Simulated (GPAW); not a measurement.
## CrN in GPAW: the effect of exact-exchange share

Crystal: CrN.

```
Cr N
1.0
     0.00000    2.19986    2.19986
     2.19986    0.00000    2.19986
     2.19986    2.19986    0.00000
Cr N
1 1
Cartesian
  3.2998 3.2998 3.2998
  0.0000 0.0000 0.0000
```

The cell comes from a database or a generator and needn't be the stable form of this composition.

Alike in all runs:

* Program: GPAW 26.7.0
* Task: single point
* Potentials or basis: GPAW PAW data sets (gpaw-data 1.2.1)
* Cutoff: 600 eV
* Basis: pw
* k mesh: 3 × 3 × 3
* Occupations: fermi-dirac, width 0.05 eV
* Spin: collinear spin, ferromagnetic start
* Starting moments: [3.0, 0.0] μB

**Question.** One run gave: moment 1.67 μB. Which exact-exchange share did it use?
A. 0.2
B. 0.1
C. 0.25

**Answer.** B.

| exact-exchange share | functional | moment (μB) |
| --- | --- | --- |
| 0.1 | PBEh(alpha) | 1.67 |
| 0.2 | PBEh(alpha) | 1.89 |
| 0.25 | PBE0 | 1.89 |

Caveats: all runs use coarse meshes; exact exchange converges slowly with the k mesh, and this mesh is small; a cell with one magnetic atom can't hold antiferromagnetic order, which such compounds often take.

Wall-clock times with 2 atoms in the input: PBEh(alpha) single point (2 runs), 59 to 95 s each; PBE0 single point, 2.7 min. They ran on 4 MPI ranks of AMD EPYC 9R45 (Zen 5). Each time covers all that its run computed. The hosts were shared with other jobs.
